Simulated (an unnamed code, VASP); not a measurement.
# Ba8Zr4S17 (start site: S_i by the interstitialcy path): VASP beside the unnamed code, part 3 of 3

Aim: how closely do two programs agree when they are given the same cell, functional and k mesh? The unnamed-code run is a path of several images between two structures; VASP solves one of them, and the two are compared there.

VASP 6.6.1 and the unnamed code.

So far. Step 3 (VASP: single point, PBEsol, pair 1): The run ends at a pressure of 4.18 GPa, with forces up to 0.084 eV/Å.

**6. VASP: single point, PBEsol, pair 2**

Level of this step: VASP Kohn-Sham DFT of a periodic cell, PBEsol, VASP PAW PBE potentials, recommended; plane waves and PAW (Ba_sv, Zr_sv, S) (VASP).

The same cell, functional and mesh now go to VASP, with its own data sets.

The input, INCAR:

```
PREC = Accurate
ENCUT = 520
EDIFF = 1E-6
ISMEAR = 0
SIGMA = 0.01
LREAL = Auto
LASPH = True
NELM = 60
ALGO = Normal
ISIF = 2
LWAVE = False
LCHARG = True
GGA = PS
LELF = True
LVHAR = True
NELECT = 232.0
NBANDS = 135
```

The input, POSCAR:

```
Ba8Zr4S17
1.0
    0.0000000000     -9.8514454900      0.0000000000
    9.8514454900      0.0000000000      0.0000000000
   -2.4628613700      2.4628613700      7.7872733100
Ba Zr S
8 4 17
Direct
    0.3058151884      0.3240937243      0.2615371156
    0.1901449800      0.1617838628      0.7263534712
    0.3209016277      0.8131321339      0.2725012871
    0.1622674292      0.7014790612      0.7196904201
    0.8154317465      0.3192224334      0.2773884920
    0.6616270315      0.1622884314      0.7260971556
    0.8088758246      0.8105183247      0.2660937812
    0.7098698954      0.6978340982      0.7228444124
    0.0063872661      0.0179041546      0.0374015382
    0.0035656128      0.5042510204      0.0097611830
    0.5052187778     -0.0023207508      0.0275534184
    0.5042800693      0.5088137187      0.0205677897
    0.2489309500      0.0025002102      0.0062779356
   -0.0154840570      0.2422849173     -0.0476560903
    0.4161342317      0.3741309541      0.6556031613
    0.0755805955      0.1286946284      0.3424362924
    0.2402989348      0.4864917399     -0.0539080861
    0.0061703277      0.7617895927      0.0165468701
    0.3961076264      0.9322468159      0.6593755986
    0.1074280130      0.5774282789      0.3230921659
    0.7467570039     -0.0036375456     -0.0084771649
    0.5052110171      0.2531346084      0.0250561387
    0.5868050085      0.3884162541      0.5561383077
    0.5941121500      0.0349409090      0.3311893518
    0.7454337062      0.4944594707     -0.0193573532
    0.4849618671      0.7318677656     -0.0622319239
    0.9227452305      0.9062530314      0.6586734272
    0.5736187888      0.6208488121      0.3245668798
   -0.0830483390      0.4639625546      0.6535982233
```

The input, KPOINTS:

```
Automatic mesh
0
Gamma
  1 1 1
```

Potentials, in the order of the species: Ba_sv, Zr_sv and S (PBE family, release 64).

Launch:

```console
> mpirun -np 1 vasp_gam > vasp.out
```

What it wrote:

```text
[banner, memory and clock lines left out]
POSCAR found type information on POSCAR BaZrS
[...]
[... a notice as in an earlier step ...]

 LDA part: xc-table for (Slater+PW92), standard interpolation
 POSCAR, INCAR and KPOINTS ok, starting setup
[...]
entering main loop
N       E                     dE             d eps       ncg     rms          rms(c)
DAV:   1     0.275093539902E+04    0.27509E+04   -0.11866E+05   270   0.164E+03
DAV:   2     0.190072270830E+03   -0.25609E+04   -0.24989E+04   405   0.380E+02
DAV:   3    -0.162579914451E+03   -0.35265E+03   -0.34909E+03   333   0.140E+02
DAV:   4    -0.181985491021E+03   -0.19406E+02   -0.19353E+02   388   0.313E+01
[...]
DAV:  15    -0.172165967382E+03   -0.28900E-04   -0.32172E-05   300   0.120E-02    0.721E-03
DAV:  16    -0.172165970567E+03   -0.31853E-05   -0.43069E-06   252   0.433E-03    0.417E-03
DAV:  17    -0.172165970892E+03   -0.32504E-06   -0.65838E-07   180   0.219E-03
   1 F= -.17216597E+03 E0= -.17216597E+03  d E =-.206076E-32
[... lines that VASP prints between these steps are left out ...]
```

OUTCAR, selected parts (step 6):

```text
 POSITION                                       TOTAL-FORCE (eV/Angst)
 -----------------------------------------------------------------------------------
      2.54866     -2.36859      2.03666         0.019372      0.070556     -0.065452
     -0.19510     -0.08430      5.65631         0.001698      0.050554     -0.042403
      7.33939     -2.49021      2.12204        -0.003572     -0.002543     -0.012783
      5.13808      0.17393      5.60443        -0.029230     -0.032079     -0.052123
      2.46163     -7.35001      2.16010         0.013379     -0.026119      0.015089
     -0.18950     -4.72971      5.65432        -0.043885     -0.038670     -0.010569
      7.32942     -7.31324      2.07215        -0.014882     -0.059904     -0.000574
      5.09441     -5.21298      5.62899         0.004068     -0.007201     -0.017364
      0.08427      0.02919      0.29126        -0.006689      0.007083      0.016201
      4.94356     -0.01109      0.07601        -0.005223     -0.005690     -0.055885
      9.76072     -4.90928      0.21457         0.008891     -0.014304      0.007382
      4.96189     -4.91723      0.16017        -0.002386     -0.017979      0.038460
      0.00917     -2.43687      0.04889        -0.018328     -0.002654      0.018523
      0.04137     -7.35341      7.41616        -0.004036      0.022973      0.016520
[...]
-----------------------------------------------------------------------------------
    total drift:                                0.011956      0.004697     -0.002433

  FREE ENERGIE OF THE ION-ELECTRON SYSTEM (eV)
  ---------------------------------------------------
  free  energy   TOTEN  =      -172.1659708922 eV

  energy  without entropy=     -172.1659708922  energy(sigma->0) =     -172.16597089

[... 1 further part left out ...]
[key lines of the parts left out:]
E-fermi :   4.2947
```

The run ends at a pressure of 4.26 GPa, with forces up to 0.34 eV/Å.

**7. Differences**

Forces on 9 of the 29 atoms, those with the largest forces and the largest differences (eV/Å; atoms numbered as in POSCAR):

```csv
atom,"unnamed code x, y, z","VASP x, y, z"
Ba1,"0.011, 0.047, -0.043","0.019, 0.071, -0.065"
Ba2,"-0.023, 0.033, 0.000","0.002, 0.051, -0.042"
Ba4,"-0.026, -0.001, -0.008","-0.029, -0.032, -0.052"
Ba6,"0.011, -0.011, 0.001","-0.044, -0.039, -0.011"
Ba7,"0.000, -0.021, 0.001","-0.015, -0.060, -0.001"
S15,"0.045, 0.040, 0.034","0.082, -0.006, 0.043"
S19,"0.027, -0.012, 0.002","-0.017, -0.039, 0.037"
S23,"-0.009, 0.281, -0.083","0.001, 0.333, -0.074"
S29,"0.013, -0.095, 0.038","-0.036, -0.108, 0.103"
```

The forces differ by 23 meV/Å r.m.s., which is 47.1 % of the r.m.s. force of 0.049 eV/Å (both taken over all components). The cell carries a charge of -2 e against a uniform background, so its pressure also hangs on how the neutralising background is counted, and in a defect's cell a gap may be the spacing between its levels.

**8. The unnamed code: path of images, PBEsol**

With cell and atoms fixed, the geometry can't cause a difference; cores, projectors, grids and the points listed under the comparison can.

The unnamed-code run is a path of several images between two structures; VASP solves one of them, and the two are compared there.

This is the run of step 2 again, met here at its other cell.

**9. VASP: single point, PBEsol, pair 3**

The same cell, functional and mesh now go to VASP, with its own data sets.

The input, INCAR:

```
SYSTEM = Ba8Zr4S17
PREC = Accurate
ENCUT = 520
EDIFF = 1E-7
ISMEAR = 0
SIGMA = 0.01
LREAL = Auto
LASPH = .TRUE.
NELM = 100
ALGO = Normal
ISIF = 2
LWAVE = .FALSE.
LCHARG = .FALSE.
GGA = PS
NELECT = 232.0
NBANDS = 135
```

The input, POSCAR:

```
Ba8Zr4S17
1.0
    0.0000000000     -9.8514454900      0.0000000000
    9.8514454900      0.0000000000      0.0000000000
   -2.4628613700      2.4628613700      7.7872733100
Ba Zr S
8 4 17
Direct
    0.2858752157      0.3207032011      0.2497376068
    0.1804875899      0.1590280995      0.7215069738
    0.3212578519      0.8110899283      0.2704671990
    0.1680907077      0.6950644402      0.7196549777
    0.8155461610      0.3162920155      0.2789976560
    0.6500857176      0.1724801718      0.7255475409
    0.8165697948      0.8124049237      0.2692160550
    0.7117303590      0.6911206932      0.7229979963
    0.0015352852      0.0114962600      0.0274691784
   -0.0018919630      0.5004232561      0.0034380455
    0.5067863549      0.0018210678      0.0321642750
    0.5054212997      0.5120030749      0.0280841562
    0.2496798650      0.0015136438      0.0075503964
   -0.0236736734      0.2391997296     -0.0511006849
    0.3954093654      0.3893604054      0.6671276059
    0.0687068860      0.1227291105      0.3350343434
    0.2421701219      0.4864886843     -0.0400368637
    0.0064625565      0.7583199370      0.0131767560
    0.3944365125      0.9385362596      0.6571574923
    0.0963619107      0.5798131976      0.3193456684
    0.7415525351     -0.0073807060     -0.0236804325
    0.5035008540      0.2570270749      0.0317298482
    0.5509004151      0.3906023145      0.5441802068
    0.6101249900      0.0453354872      0.3351451652
    0.7394306980      0.4930417795     -0.0283194118
    0.4860080250      0.7370512859     -0.0512998561
    0.9320184557      0.9010168123      0.6601406931
    0.5844727934      0.6280415266      0.3313543647
   -0.0781355668      0.4566306262      0.6564858836
```

The input, KPOINTS:

```
regular mesh
0
G
  1 1 1
  0 0 0
```

Launch:

```console
> mpirun -np 1 vasp_gam > vasp.out
```

What it wrote:

```text
[... set-up lines as in an earlier step ...]
 entering main loop
N       E                     dE             d eps       ncg     rms          rms(c)
DAV:   1     0.275868765912E+04    0.27587E+04   -0.11877E+05   270   0.164E+03
DAV:   2     0.186722202257E+03   -0.25720E+04   -0.25128E+04   397   0.380E+02
DAV:   3    -0.162675673496E+03   -0.34940E+03   -0.34543E+03   332   0.141E+02
DAV:   4    -0.182019203657E+03   -0.19344E+02   -0.19288E+02   388   0.312E+01
[...]
DAV:  16    -0.172259716038E+03   -0.24614E-05   -0.42042E-06   356   0.404E-03    0.408E-03
DAV:  17    -0.172259716347E+03   -0.30965E-06   -0.47285E-07   252   0.168E-03    0.227E-03
DAV:  18    -0.172259716403E+03   -0.56087E-07   -0.42082E-07   236   0.153E-03
   1 F= -.17225972E+03 E0= -.17225972E+03  d E =-.401953E-76
[... lines that VASP prints between these steps are left out ...]
```

Parts of OUTCAR (step 9):

```text
 POSITION                                       TOTAL-FORCE (eV/Angst)
 -----------------------------------------------------------------------------------
      2.54432     -2.20121      1.94477         0.001687      0.022892     -0.002144
     -0.21032     -0.00109      5.61857         0.034888      0.011724     -0.026396
      7.32428     -2.49873      2.10620        -0.006553      0.000112     -0.016092
      5.07498      0.11647      5.60415        -0.011315     -0.030368     -0.036383
      2.42880     -7.34718      2.17263         0.015097     -0.005458     -0.019206
     -0.08774     -4.61736      5.65004        -0.042853     -0.026373     -0.033870
      7.34032     -7.38135      2.09646        -0.014882     -0.038732     -0.013673
      5.02789     -5.23093      5.63018         0.036163      0.024396     -0.033474
      0.04560      0.05253      0.21391         0.001361      0.007326      0.008282
      4.92142     -9.82434      0.02677        -0.011053      0.014384     -0.001076
     -0.06128     -4.91336      0.25047         0.007486     -0.008250     -0.002389
      4.97480     -4.90996      0.21870        -0.000292     -0.000652      0.015347
     -0.00368     -2.44111      0.05880        -0.013150     -0.003343      0.013783
      0.01946     -7.28122      7.38934         0.007426      0.023181      0.001327
[...]
-----------------------------------------------------------------------------------
    total drift:                               -0.002495     -0.001472     -0.005922

  FREE ENERGIE OF THE ION-ELECTRON SYSTEM (eV)
  ---------------------------------------------------
  free  energy   TOTEN  =      -172.2597164035 eV

  energy  without entropy=     -172.2597164035  energy(sigma->0) =     -172.25971640

[... 1 further part left out ...]
[key lines of the parts left out:]
E-fermi :   4.3274
```

The run ends at a pressure of 4.40 GPa, with forces up to 0.074 eV/Å.

**10. Differences**

Forces on 7 of the 29 atoms, those with the largest forces and the largest differences (eV/Å; atoms numbered as in POSCAR):

```
atom        unnamed x, y, z            VASP x, y, z
 Ba6  -0.001, 0.003, -0.012  -0.043, -0.026, -0.034
 Ba8  0.001, -0.002, -0.002    0.036, 0.024, -0.033
 S15   0.003, 0.004, -0.009   0.039, -0.054, -0.033
 S19   0.001, -0.007, 0.003   -0.047, -0.031, 0.036
 S23  -0.003, -0.006, 0.001     0.013, 0.036, 0.049
 S27  0.005, -0.003, -0.001     0.045, 0.022, 0.029
 S29   0.002, 0.001, -0.004   -0.041, -0.006, 0.054
```

The forces differ by 23 meV/Å r.m.s., where the r.m.s. force is 0.005 eV/Å in the unnamed code and 0.023 eV/Å in VASP: the atoms lie near their places of rest in the unnamed code, so a percentage would say little (all taken over all components). The cell carries a charge of -2 e against a uniform background, so its pressure also hangs on how the neutralising background is counted, and in a defect's cell a gap may be the spacing between its levels.

**11. Outcome**

```json
{
  "r.m.s. force difference (single point, PBEsol, pair 1)": "25 meV/Å",
  "r.m.s. force difference (single point, PBEsol, pair 2)": "23 meV/Å",
  "r.m.s. force difference (single point, PBEsol, pair 3)": "23 meV/Å"
}
```

**Reading.** The r.m.s. force difference is 25 meV/Å (single point, PBEsol, pair 1), beyond the 12 meV/Å picked in this series as the mark of a large difference. What causes the difference of the single point, PBEsol, pair 1 pair stays open here. What causes the difference of the single point, PBEsol, pair 2 pair stays open here. What causes the difference of the single point, PBEsol, pair 3 pair stays open here. Such differences can come from data sets, numerical settings and the points named under the comparisons, not from the functional's error against experiment.

[Lines on the potential files, build, host, timing and source positions are cut from VASP's logs without a mark.]

[Logs are printed without paths, hosts, clocks, repeated set-up lines and the standing remarks that a program may print on its own settings, such as how far it seeks lower states.]

[Hosts, paths, dates, database ids (printed as entryN), source tags and the programs' standing remarks are cut or masked in the printed files.]

[VASP runs that did not converge can be left out without a line of their own.]
